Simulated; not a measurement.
# Sc on a Ga site in Ga2O3, calculated

Computed with a plane-wave PAW code (scalar-relativistic, PAW set soft_2): PBEsol, no spin polarisation, 420 eV cutoff, k-mesh 2×2×2 shifted by half a step.

The relaxed host crystal (Kohn–Sham gap 2.22 eV):

```xyz
10
Lattice="6.1387 -1.5237 0.0036 6.1387 1.5237 0.0036 -1.3804 0.0000 5.6442" Properties=species:S:1:pos:R:3 pbc="T T T"
Ga    3.2437    0.0000    3.8711
Ga    7.6533    0.0000    1.7803
Ga   10.8837    0.0000    1.1614
Ga    0.0133    0.0000    4.4900
O     5.1578    0.0000    4.2033
O     5.7392    0.0000    1.4481
O     9.5471    0.0000    2.4738
O     1.3498    0.0000    3.1776
O     1.8779    0.0000    0.6197
O     9.0191    0.0000    5.0317
```

Supercell of 40 atoms, rows of the matrix [[1,0,1],[-1,2,0],[-2,2,1]] times the cell vectors; Sc on a Ga site at (0.341, 0.341, 0.685) in fractions of the cell above. Atoms are relaxed at the host's cell.

Distances from the Sc atom (Å), by shell of the perfect crystal:

| shell | perfect crystal | relaxed, charge 0 |
| --- | --- | --- |
| 3 O | 1.95 | 2.02 |
| 3 O | 2.06 (2.02 to 2.08) | 2.15 (2.12 to 2.17) |
| 2 Ga | 3.05 | 3.07 |
| 2 Ga | 3.11 | 3.16 |

```json
{"charge": "0", "gap of the cell on the mesh (eV)": "3.37", "carriers": "none in the bands"}
```

On this mesh the host's own supercell has a gap of 3.17 eV.

Formation energy of the neutral defect: -3.97 eV, taking atoms from and to the elements' standard states (no corrections for gases), so it belongs to those chemical potentials alone.

A negative value doesn't mean that the atoms enter by themselves: with the elements as reservoirs, compounds of them would form first.

Caveats: semilocal functionals make gaps too small, which shifts levels too; small supercell, so energies and levels can be off by tenths of an eV; only one start was made, so other minima are possible.

Scandium behaves here as an isovalent substituent: Sc³⁺ replaces Ga³⁺, leaving no carriers in the bands. Both oxygen shells move outward, the nearer from 1.95 to 2.02 Å, and the listed gallium shells follow more weakly. This is the expected response to the larger ionic radius of Sc³⁺, with much of the misfit taken up by the adjacent oxygen atoms.

The strongly negative formation energy mainly reflects scandium's greater affinity for oxygen compared with gallium, which outweighs the elastic cost of the larger ion.

The increase in the sampled gap from 3.17 to 3.37 eV shouldn't be read as the same widening of the true band gap. The host's gap of 2.22 eV suggests that the shifted mesh misses the dispersive, Ga 4s-derived conduction-band minimum at the zone centre. Replacing Ga 4s character with higher-lying, empty Sc 3d states probably contributes to the upward shift at the sampled points. With only one gallium site substituted, the calculation doesn't establish scandium's site preference.

Time and hardware: 4 of the runs behind this (inputs of 10 to 40 atoms) needed 12 s to 1.7 min of wall time each, on 8 threads of Arm Neoverse N1. Of these: PBEsol single point (40 atoms), 12 s; PBEsol cell relaxation (10 atoms), 31 s; PBEsol relaxation (40 atoms), 1.7 min. Launch command: `dft run input.yaml --threads 8 --pin off --max-ram 16384MiB --backend cpu --events-out ev --progress --plain --runs-dir out`. The times give a sense of scale, and aren't a controlled comparison. The machines were shared with other jobs. The program was a development build.
